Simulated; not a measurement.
Crystal: LiHPd.

```xyz
3
Lattice="2.7795 0.0000 0.0000 0.0000 2.7795 0.0000 0.0000 0.0000 3.9043" Properties=species:S:1:pos:R:3 pbc="T T T"
Pd    0.0000    0.0000    0.0000
Li    1.3897    1.3897    1.9522
H     1.3897    1.3897    0.0000
```

The cell comes from a database or a generator and needn't be the stable form of this composition.

* Program: an electronic-structure code
* Task: relaxation of cell and atoms
* Functional: r2SCAN
* Dispersion: D3(BJ)
* Potentials or basis: built-in PAW
* Cutoff: 500 eV (not typed: the program's choice for these potentials)
* k mesh: 10 × 10 × 7
* Occupations: fermi-dirac, width 0.05 eV
* Spin: no spin polarisation

At the start: volume 10.05 Å³/atom.

Q: How do energy, volume and symmetry change on relaxing?

A: It ends after 5 steps and the volume is 9.78 Å³/atom (-2.7 %); space group P4/mmm (No. 123, to 0.05 Å).

The path:
```tsv
step	energy change (eV)	largest force (eV/Å)	volume (Å³)
1	0.0000	0.0000	30.16
2	-0.0062	0.0000	29.19
3	-0.0070	0.0000	29.39
4	-0.0071	0.0000	29.34
5	-0.0064	0.0000	29.34
```

Final structure:
```yaml
crystal:
  lattice:
    - [2.75931, 0.00000, 0.00000]
    - [0.00000, 2.75931, 0.00000]
    - [0.00000, 0.00000, 3.85335]
  atoms:
    - { symbol: Pd, position: [0.00000, 0.00000, 0.00000] }
    - { symbol: Li, position: [0.50000, 0.50000, 0.50000] }
    - { symbol: H, position: [0.50000, 0.50000, 0.00000] }
```

Caveat: the plane-wave basis is chosen anew once the cell has moved, so the energies of steps on either side of that aren't comparable; pairwise dispersion overbinds metals, which lowers pressure and volume; the PAW data sets come from PBE, with cores solved anew for the run's functional, which leaves a small shift of forces and pressure; the dispersion damping was fitted for another functional or another form of the correction.

Run time: the r2SCAN+D3(BJ) cell relaxation behind this (3 atoms in its input) needed 14 s of wall time on 2 threads of Arm Neoverse V2, with a peak memory of 0.41 GiB. The command was `dft run input.yaml --threads 2 --pin off --max-ram 5632MiB --backend cpu --events-out ev --progress --plain --runs-dir out`. The host was shared, and the program was a development build.
